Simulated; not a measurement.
**BaThF6 (P-6m2): zero-pressure volume and bulk modulus with PBE + D3(BJ)-ATM**

One table from this session's results is given with a row withheld; the runs are named, their logs left out.

Computed with an electronic-structure code (DFT PBE + D3(BJ)-ATM, scalar-relativistic, plane waves, PAW, unless a step's input says otherwise).

5 further runs of the same task are left out: 5 set aside as unsound or not needed.

**Starting point**

It takes space group P-6m2 (No. 187, hexagonal). Conventional cell: a = 4.272 Å, b = 4.272 Å, c = 7.854 Å, α = 90.00°, β = 90.00°, γ = 120.00°. Ba (site symmetry -6m2) is surrounded by 5 F at 2.47 to 2.77 Å. F (site symmetry -6m2) has 3 Ba at 2.47 Å as nearest neighbours. F (site symmetry -6m2) is surrounded by 3 Th at 2.47 Å. Around F (site symmetry 3m) lie 7 F at 2.32 to 2.72 Å and 3 Th at 2.72 Å and 1 Ba at 2.77 Å. F (site symmetry 3m) is surrounded by 1 Th at 2.20 Å. Th (site symmetry -6m2) is surrounded by 5 F at 2.20 to 2.47 Å.

As a file:

```
Ba F Th
1.0
     4.27172    0.00000    0.00000
    -2.13586    3.69941    0.00000
     0.00000    0.00000    7.85399
Ba F Th
1 6 1
Cartesian
  2.1359 1.2331 0.0000
  0.0000 0.0000 0.0000
  0.0000 0.0000 3.9270
  2.1359 1.2331 2.7686
  0.0000 2.4663 1.7262
  0.0000 2.4663 6.1278
  2.1359 1.2331 5.0854
  0.0000 2.4663 3.9270
```

This cell comes from an earlier session at PBE: 15.514 Å³/atom at -0.01 GPa, on a 6×6×4 mesh, gap on the mesh 5.11 eV.

Set-up of the first run:

input.yaml reads:

```yaml
crystal:
  lattice:
    - [4.2717161812, 0.0, 0.0]
    - [-2.1358580906, 3.6994147307, 0.0]
    - [0.0, 0.0, 7.8539919421]
  atoms:
    - { symbol: Ba, position: [0.6666666667, 0.3333333333, 0.0] }
    - { symbol: F, position: [0.0, 0.0, 0.0] }
    - { symbol: F, position: [0.0, 0.0, 0.5] }
    - { symbol: F, position: [0.6666666667, 0.3333333333, 0.3525134781] }
    - { symbol: F, position: [0.3333333333, 0.6666666667, 0.2197810404] }
    - { symbol: F, position: [0.3333333333, 0.6666666667, 0.7802189596] }
    - { symbol: F, position: [0.6666666667, 0.3333333333, 0.6474865219] }
    - { symbol: Th, position: [0.3333333333, 0.6666666667, 0.5] }
basis:
  ecutwfc: 420
  ecutrho_ratio: 4
kpoints:
  mp_grid: { grid: [6, 6, 4] }
hamiltonian:
  xc: pbe
  dispersion: d3bjatm
scf:
  occupations: { method: gaussian, width: 0.05 }
output:
  forces: true
  stress: true
  eigenvalues: true
relax:
  f_tol: 0.02
  max_steps: 40
  cell: { stress_tol: 0.2, fix: [volume] }
```

On the command line:

```sh
$ dft run input.yaml --threads 8 --pin off --max-ram 12288MiB --backend cpu --events-out ev --progress --plain --runs-dir out
```

Steps of the session up to this table: At the given cell; Stepping to 15.378 Å³/atom; Stepping to 15.248 Å³/atom; Volume × 0.98 of the new zero; Volume × 1.02 of the new zero; Volume × 1.04 of the new zero; Volume × 1.06 of the new zero.

One of the session's tables, all rows but one given; the rest of the session is left out.

It belongs to the step «Energy and pressure against volume». 

```
volume (Å³/atom)  energy (meV/atom)  pressure (GPa)
          14.943               1.49            1.64
          15.248               0.00           -0.01
          15.553                  ?               ?
          15.858               5.51           -2.77
          16.163              11.83           -3.90
```

Q: Estimate the row for volume (Å³/atom) = 15.553 from the others.

Worked estimate for «energy (meV/atom)». A straight line through the neighbours (15.248, 0.00) and (15.858, 5.51) gives 0.00 + (5.51 − 0.00) × (15.553 − 15.248) / (15.858 − 15.248) = 2.76; a parabola fitted to 4 rows on both sides gives 1.45.

As computed: energy (meV/atom): 1.45; pressure (GPa): -1.49. In «energy (meV/atom)» the line misses by +1.31 and the parabola by 0.00.

Time and hardware: 8 of the runs behind this (inputs of 8 atoms) took 3.5 to 9.4 s of wall time each (median 7.1 s), on 8 threads of Arm Neoverse V2. Among them: PBE fixed-volume relaxation, 3.5 s. The hosts were shared, and the program was a development build.
